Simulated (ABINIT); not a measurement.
Crystal: HgS.

```
Hg S
1.0
     0.00000    2.79076    2.79076
     2.79076    0.00000    2.79076
     2.79076    2.79076    0.00000
Hg S
1 1
Direct
  0.00000 0.00000 0.00000
  0.50000 0.50000 0.50000
```

Measurements of this composition are mostly on another form, of space group No. 152.

Base run:

* Program: ABINIT 10.8.3 (patched build)
* Functional: PBE
* Potentials or basis: JTH PAW PBE v2.0
* Cutoff: 544 eV
* k mesh: 6 × 6 × 6
* Occupations: fermi-dirac, width 0.05 eV
* Spin: no spin polarisation

Its results: band gap on the k mesh none (metal or under the smearing width); pressure -0.2 GPa.

Question: The run is repeated on the same cell with these changes: functional from PBE to r2SCAN; cutoff from 544 eV to 653 eV; fine-grid cutoff from 1088.46 eV to 1251.72 eV. What comes out?

Answer: Band gap on the k mesh none (metal or under the smearing width); pressure -1.9 GPa.

Caveats: the PAW data sets were made with another functional, which shifts forces and pressure a little (some runs).

Wall-clock times with 2 atoms in the input: PBE single point, 29 s on one thread of Arm Neoverse N1; r2SCAN single point, 98 s on one thread of Arm Neoverse V1. Launch command: `abinit run.abi > log 2>&1`. This isn't a like-for-like benchmark. The hosts were shared with other jobs.
